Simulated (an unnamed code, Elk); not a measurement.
**AlN: Fourier components of the all-electron density**

```
CELL_PARAMETERS angstrom
0.00000 1.97800 1.97800
1.97800 0.00000 1.97800
1.97800 1.97800 0.00000
ATOMIC_POSITIONS crystal
Al 0.00000 0.00000 0.00000
N 0.50000 0.50000 0.50000
```

Atoms are numbered in the order listed.

The geometry is COD entry 1523095, unchecked; take it as a test cell.

Theory: DFT, PBE, all-electron APW+lo, Dirac cores, scalar-relativistic bands in Elk 11.2.3 with local patches.

The runs use a Γ-centred 10×10×10 k mesh, Fermi–Dirac smearing of 0.0272 eV, R·Kmax = 8 on the mean sphere radius, lmax = 10, no spin polarisation; local orbitals for empty d or f shells were added to the species files; the unnamed code's LAPW agrees with Elk's plain run of this crystal within 0.15 eV in the gap (where the two part, Elk's levels and gaps are left out).

|F| is in electrons for the cell listed above (2 atoms), for atoms at rest (no thermal factor, no anomalous dispersion); h k l refer to that cell's reciprocal vectors, one member of each set of equal d and |F|.

| h k l | count | d (Å) | sin θ/λ (1/Å) | F modulus (e) |
| --- | --- | --- | --- | --- |
| 1 0 0 | 8 | 2.2840 | 0.219 | ? |
| 0 1 1 | 6 | 1.9780 | 0.253 | 12.45 |
| 1 -1 0 | 12 | 1.3987 | 0.357 | 9.89 |
| 1 -1 1 | 24 | 1.1928 | 0.419 | 4.30 |
| 0 0 2 | 8 | 1.1420 | 0.438 | 8.48 |
| 2 2 0 | 6 | 0.9890 | 0.506 | 7.59 |
| 2 -1 0 | 24 | 0.9076 | 0.551 | 3.38 |
| 1 2 -1 | 24 | 0.8846 | 0.565 | 6.81 |
| 3 1 0 | 24 | 0.8075 | 0.619 | 6.20 |
| 1 -2 -2 | 24 | 0.7613 | 0.657 | 2.60 |
| 3 3 3 | 8 | 0.7613 | 0.657 | 2.61 |
| 2 0 -2 | 12 | 0.6993 | 0.715 | 5.31 |
| 1 -2 2 | 48 | 0.6687 | 0.748 | ? |
| 1 1 4 | 24 | 0.6593 | 0.758 | 4.97 |
| 0 3 3 | 6 | 0.6593 | 0.758 | 4.97 |
| 3 2 -1 | 24 | 0.6255 | 0.799 | 4.67 |
| 4 3 4 | 24 | 0.6033 | 0.829 | 1.65 |
| 2 -2 -2 | 24 | 0.5964 | 0.838 | ? |

Question: Fill in the row 2 -2 -2.

Answer: |F| = 4.42 e.

Question: Fill in the row 1 0 0.

Answer: |F| = 4.24 e.

Question: Fill in the row 1 -2 2.

Answer: |F| = 2.05 e.

Question: What is F(000)?

Answer: The number of electrons in the cell, 20.

Wall time of the runs with 2 atoms in the input: unnamed code, 7.7 s on one thread (processor not recorded). The unnamed code was a development build.
